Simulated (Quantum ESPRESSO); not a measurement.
MgBr2 under changes of volume

One of the cells (26.232 Å³/atom); the others are scaled copies at fixed shape and fractional positions:

```xyz
3
Lattice="3.8100 0.0000 0.0000 -1.9050 3.2996 0.0000 0.0000 0.0000 6.2600" Properties=species:S:1:pos:R:3 pbc="T T T"
Br    1.9050    1.0999    4.6950
Br    0.0000    2.1997    1.5650
Mg    0.0000    0.0000    0.0000
```

| Quantity | Value |
| --- | --- |
| Program | Quantum ESPRESSO 7.5 |
| Functional | PBE |
| Potentials or basis | SSSP 1.3 efficiency PBE |
| Cutoff | 748 eV |
| Density cutoff | 5987 eV |
| k mesh | 8 × 8 × 5 |
| Occupations | fermi-dirac, width 0.05 eV |
| Spin | no spin polarisation |

```csv
volume (Å³/atom),energy over the lowest point (meV/atom),pressure (GPa),gap on the mesh (eV),largest force (eV/Å)
24.658,20.71,3.5,4.54,0.054
25.183,?,?,?,?
25.707,4.39,1.5,4.35,0.268
26.232,0.86,0.7,4.26,0.364
26.757,0.00,-0.1,4.17,0.452
27.281,1.55,-0.8,4.09,0.534
27.806,5.26,-1.4,4.01,0.611
```

What does the run at 25.183 Å³/atom give?

Energy over the lowest point 10.90 meV/atom; pressure 2.5 GPa; gap on the mesh 4.44 eV; largest force 0.165 eV/Å.

Worked out: A Birch-Murnaghan fit of order 3 (a polynomial in V^(-2/3)) to the other rows has its minimum at 26.67 Å³/atom with B0 = V·E''(V) = 38 GPa and B' = 4.4 at fixed shape and positions, which overstates the stiffness. It gives 10.89 meV/atom at 25.183 Å³/atom, against the run's 10.90, and -dE/dV = 2.5 GPa, against 2.5. A straight line through the other rows of the gap, of slope -4.42 eV per unit of ln V (its deformation potential), gives 4.44 eV, against the run's 4.44.

Energies are extrapolated to zero smearing.

Caveats: an odd mesh through Γ misses points on the zone boundary, where band edges often lie; the cell's inner coordinates are idealised or old, which leaves forces on the atoms; this functional lacks dispersion, which binds the layers, so the pressure and a relaxed spacing across them are unreliable. Spin-orbit coupling on Br is left out.

Cost: 7 timed runs behind this (PBE single point; inputs of 3 atoms) took 35 to 37 s of wall time each (median 37 s), on one thread of Arm Neoverse V2. Launch command: `OMP_NUM_THREADS=1 pw.x -in pw.in > pw.out`. The hosts were shared with other jobs.
